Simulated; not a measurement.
**Hf (Im-3m) under several functionals**

Plane-wave DFT with scalar-relativistic PAW potentials. The same structure was relaxed (cell and atoms, symmetry kept) in separate runs at each level. No spin polarisation.

| level | cutoff (eV) | k mesh | V (Å³/atom) | a (Å) | B0 (GPa) |
| --- | --- | --- | --- | --- | --- |
| PBEsol | 420 | 16×16×16 | 21.266 | 3.491 | 108 |
| r2SCAN | 500 | 16×16×16 | 22.143 | 3.538 | 100 |
| PBE | 420 | 16×16×16 | 22.268 | 3.545 | 102 |

Where does PBE+D3(BJ) (420 eV, k mesh 16×16×16) fall?

V (Å³/atom) 21.524, a (Å) 3.505. Its volume is between those of PBEsol and r2SCAN. The usual order of volumes, PBEsol < PBE, holds here (21.266, 22.268 Å³/atom). As a rule PBEsol, built on the gradient expansion of slowly varying densities, lies between LDA and PBE; PBE's stronger gradient term for exchange weakens bonds. Adding D3 to PBE changes the volume by -3.3 %; the term is attractive, so it pulls cells in. In metals the pairwise form ignores screening by the conduction electrons and often pulls in too far. r2SCAN lies 0.6 % under PBE in volume. B0 goes from 108.5 to 102.4 GPa as the volume grows by 4.7 %; on one curve with B' = 3.3 the volume alone, B ∝ V^(−B'), would give 93.1 GPa, and the rest of the difference is the functional's own stiffness.

Spin–orbit coupling is left out, which can shift energies with elements as heavy as these.

This bcc form isn't the element's structure at ambient conditions.

Time and hardware: 22 of the runs behind this took 0.95 to 33 s of wall time each (median 3.6 s), on 1 to 4 threads of various AMD EPYC and Arm Neoverse processors. For example: PBE single point (7 runs), 0.95 to 1 s each on one thread; r2SCAN cell relaxation, 33 s on one thread. Each time covers all that its run computed. The hosts were shared with other jobs. The program was a development build.
